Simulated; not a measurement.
# ZrS3 (P2_1/m), work and stress of cleavage

These are results of DFT r2SCAN, scalar-relativistic, plane waves, PAW, not measurements. Cutoff 500 eV, Γ-centred 5×7×3 k-points, Gaussian smearing of 0.05 eV. No spin polarisation. Energies are free energies at this smearing, counted from the undisturbed cell; pressure is positive in compression.

Reference structure (relaxed at this level; it needn't be the usual structure):

```
Zr S
1.0
    -5.18506    0.00000    0.00199
     0.00000   -3.64972    0.00000
    -1.19323    0.00000    9.16983
Zr S
2 6
Direct
  0.71524 0.25000 0.65078
  0.28476 0.75000 0.34922
  0.12570 0.25000 0.17768
  0.87430 0.75000 0.82232
  0.76223 0.75000 0.44723
  0.23777 0.25000 0.55277
  0.47582 0.75000 0.82169
  0.52418 0.25000 0.17831
```

The cell holds layers and no dispersion correction was added, so their binding is poorly described.

The cut lies on the cell's a–b face, a (0 0 1) plane (indices in the standard cell, whose axes needn't be the Cartesian ones shown) of area 18.92 Å², between layers 3.26 Å apart. Vector c is lengthened by d along the normal with the atoms' Cartesian places fixed: one unrelaxed cut a cell. The traction is positive where the two halves pull on each other.

```csv
d (Å),energy (J/m²),traction (GPa)
-0.30,0.0229,-1.810
0.00,0.0000,-0.002
0.50,0.0237,0.667
1.00,0.0535,0.485
2.00,0.0804,0.115
3.00,0.0858,0.018
6.00,0.0867,0.000
```

**Question.** What are the work of separation and the cleavage stress, and do they fit the universal binding curve?

**Answer.** The energy levels off near W ≈ 0.0867 J/m² (the traction is down to 0.000 GPa), the energy of the two unrelaxed faces, 0.0434 J/m² each on average. The largest sampled traction is 0.667 GPa at d = 0.50 Å, and a parabola through it and its two neighbours peaks at σ_max ≈ 0.702 GPa, d ≈ 0.64 Å. The curve E = W[1 − (1 + d/ℓ)exp(−d/ℓ)] peaks in traction at d = ℓ with σ_max = W/(eℓ); with 1 J/m² per Å = 10 GPa this W and σ_max give ℓ = 0.45 Å. A parabola through that curve at the same three d peaks at 0.62 Å, against 0.64 Å here, a fair fit. Real crystals break at far lower stress, because cracks concentrate it.

The crystal is built of layers, and the cut parts neighbours that are weakly bound and not described well without a dispersion correction.

The cut is rigid; relaxing the faces lowers these energies and usually the stresses.

Cost: 7 runs of about 8.3 core-minutes in all, on Intel Xeon Processor @ 2.50GHz (Skylake/Cascade Lake) (shared hosts).